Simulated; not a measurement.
**MgBr2: the effect of functional**

The system is MgBr2.

```
Br Mg
1.0
     3.83523    0.00000    0.00000
    -1.91762    3.32141    0.00000
     0.00000    0.00000    6.30146
Br Mg
2 1
Direct
  0.66667 0.33333 0.75000
  0.33333 0.66667 0.25000
  0.00000 0.00000 0.00000
```

The cell isn't the ideal one: volume scaled by 1.02.

Alike in all runs:

| Item | Value |
| --- | --- |
| Program | unnamed code |
| Task | single point |
| Potentials or basis | all-electron LAPW, scalar-relativistic |
| Cutoff | 171 eV (chosen from the basis error) |
| Basis error allowed | 0.002 eV/atom |
| k mesh | 8 × 8 × 5 |
| Occupations | fermi-dirac, width 0.05 eV |
| Spin | no spin polarisation |

```tsv
functional	gap on the mesh (eV)	pressure (GPa)	largest force (eV/Å)
LDA	3.85	-3.3	0.58
PBEsol	4.04	-1.6	0.49
r2SCAN	?	?	?
```

What does the run with functional r2SCAN give?

gap on the mesh 5.02 eV; pressure -1.1 GPa; largest force 0.53 eV/Å.

Caveats: an odd mesh through Γ misses points on the zone boundary, where band edges often lie; the cell's inner coordinates are idealised or old, which leaves forces on the atoms; this functional lacks dispersion, which binds the layers, so the pressure and a relaxed spacing across them are unreliable (some runs).

Wall time of the runs with 3 atoms in the input: LDA single point, 7.3 s; PBEsol single point, 7.4 s; r2SCAN single point, 8.7 s. They ran on 2 threads of Arm Neoverse V1. The times give a sense of scale, and aren't a controlled comparison. The hosts were shared, and the program was a development build.
